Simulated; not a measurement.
Runs of the program on CaGe2Pd2. The structure is tetragonal, space group I4/mmm (No. 139). Conventional cell: a = 4.309 Å, b = 4.309 Å, c = 10.112 Å, α = 90.00°, β = 90.00°, γ = 90.00°. Pd (site symmetry -4m2) has 4 Ge at 2.50 Å as nearest neighbours. Ge (site symmetry 4mm) is surrounded by 1 Ge at 2.50 Å and 4 Pd at 2.50 Å. Ca (site symmetry 4/mmm) is surrounded by 8 Ge at 3.29 Å and 8 Pd at 3.32 Å. The cell is a database's computed one.

| task | level | spin | cell | k mesh | cutoff (eV) | smearing | points for each segment of the path | gap on the mesh (eV) | pressure (GPa) | relaxed volume (Å³/atom) | largest force (eV/Å) |
| --- | --- | --- | --- | --- | --- | --- | --- | --- | --- | --- | --- |
| relaxation of cell and atoms | PBE+D3(BJ) | off | relaxed | 9 × 9 × 9 | 420 | fermi-dirac 0.05 eV | - | - | 0.0 | (a) | 0.01 |
| single point | PBE | off | as given | 9 × 9 × 9 | 420 | gaussian 0.013 eV | - | none | 2.6 | - | 0.08 |
| single point | PBE | off | as given | 9 × 9 × 9 | 420 | gaussian 0.014 eV | - | none | 2.6 | - | 0.08 |
| band structure | r2SCAN | SOC, no magnetisation | as given | 7 × 7 × 7 | 500 | fermi-dirac 0.05 eV | 14 | none | -0.2 | - | 0.03 |
| relaxation of cell and atoms | PBE+D4 | off | relaxed | 9 × 9 × 9 | 420 | fermi-dirac 0.05 eV | - | none | 0.0 | 18.67 | - |

Alike in all rows: potentials or basis built-in PAW.

Problem. Estimate the missing entries.

Solution. (a) 18.45.

Caveats: the plane-wave basis is chosen anew once the cell has moved, so the energies of steps on either side of that aren't comparable (some runs); the PAW data sets come from PBE, with cores solved anew for the run's functional, which leaves a small shift of forces and pressure (some runs); pairwise dispersion overbinds metals, which lowers pressure and volume (some runs).

A k mesh can miss the band edges, and rows without SOC leave out spin-orbit coupling on Ge, Pd.

A gap of «none» marks a metal or a gap under the smearing width.

Wall-clock times with 5 atoms in the input: PBE single point (2 runs), 7.5 to 7.6 s each; PBE+D3(BJ) cell relaxation, 34 s; PBE+D4 cell relaxation, 38 s; r2SCAN band structure with spin-orbit coupling, 4.5 min. They ran on 2 threads of Intel Xeon Platinum 8259CL (Skylake/Cascade Lake). Launch command: `dft run input.yaml --threads 2 --pin off --max-ram 5632MiB --backend cpu --events-out ev --progress --plain --runs-dir out`. This isn't a like-for-like benchmark. The hosts were shared, and the program was a development build.
